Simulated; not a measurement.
# Defect calculation, host Si

All numbers below come from DFT PBEsol, scalar-relativistic, plane waves, PAW. Settings: 420 eV cutoff, 3×3×3 k-mesh, Gaussian smearing of 0.02 eV, collinear spin.

Host crystal, relaxed:

```cif
data_structure
_symmetry_space_group_name_H-M 'P 1'
_symmetry_Int_Tables_number 1
_cell_length_a 3.8423
_cell_length_b 3.8423
_cell_length_c 3.8423
_cell_angle_alpha 60.000
_cell_angle_beta 60.000
_cell_angle_gamma 60.000
_cell_volume 40.11
loop_
_atom_site_label
_atom_site_type_symbol
_atom_site_fract_x
_atom_site_fract_y
_atom_site_fract_z
_atom_site_occupancy
Si1 Si 0.25000 0.25000 0.25000 1
Si2 Si 0.00000 0.00000 0.00000 1
```

Supercell of 32 atoms, rows in host cell vectors: -1 -1 3; -1 -1 -1; 3 -1 -1. Atoms relax at the host's cell from a start displaced at random by 0.05 Å near the defect, so other minima may exist. The cell is small, so energies carry finite-size errors of tenths of an eV. The host's Kohn–Sham gap is 0.46 eV. Atoms are taken from and returned to the elements' standard states. Charged cells are corrected for image charges with the computed static dielectric tensor (mean 13.3) and aligned with the host's potential at far atoms (alignment terms reach 0.05 eV; the program doubts the alignment in some charges, where it is up to 0.05 eV). No band-filling term is added, and the Fermi level counts from the host's valence band top.

Starting moments were lost in some runs.

The defect is a foreign atom on a Si site at (0.250, 0.250, 0.250) of the host cell.

| charge | E_f at the valence band top (eV) | over the neutral state (eV) | moment (μB) | largest move (Å) | atoms near the site |
| --- | --- | --- | --- | --- | --- |
| +1 | 2.44 | 0.28 | 0.67 | 0.02 | 4 Si at 2.33 Å |
| 0 | 2.15 | 0.00 | 1.67 | 0.05 | 4 Si at 2.30 Å |
| -1 | 2.22 | 0.07 | 0.00 | 0.13 | 4 Si at 2.27 Å |

Among the charges computed the stable one is 0 at the valence band top, changing to -1 at 0.07 eV. In charge +1 the extra carrier would gain by moving to a band edge of the host, so it isn't bound in the gap. In charge +1, 0, -1 the cell has partly filled bands: a level of the defect may be part filled, the carrier may sit in the host's bands, or levels may cross between the k points, so transitions that involve it are doubtful. Fractional moments come from partly filled bands of the small cell.

(1) Which element is it? Judge by the nearest distance in charge 0 and covalent radii.
A. Cu
B. Ta
C. Sr
D. Sc
E. Ba

Answers

(1) A. The nearest neighbour is Si at 2.30 Å, and the summed covalent radii with Si are 3.26 Å for Ba, 2.43 Å for Cu, 2.81 Å for Sc, 3.06 Å for Sr, 2.81 Å for Ta, so Cu fits best. Bonds can miss such sums by a tenth of an ångström or more.

Time and hardware: 6 of the runs behind this took 0.85 s to 13 min of wall time each (median 2.2 min), on 1 to 4 threads of Arm Neoverse V2 or Intel Xeon Platinum 8259CL (Skylake/Cascade Lake), where recorded. Of these: PBEsol single point, 5.3 s on 4 threads; PBEsol relaxation (3 runs), 4.4 to 13 min each on 4 threads. Launch command of the longest: `dft run input.yaml --threads 4 --pin off --max-ram 10240MiB --backend cpu --events-out ev --progress --plain --runs-dir out`. Each time covers all that its run computed. Some machines were shared, so the times are rough. The program was a development build.
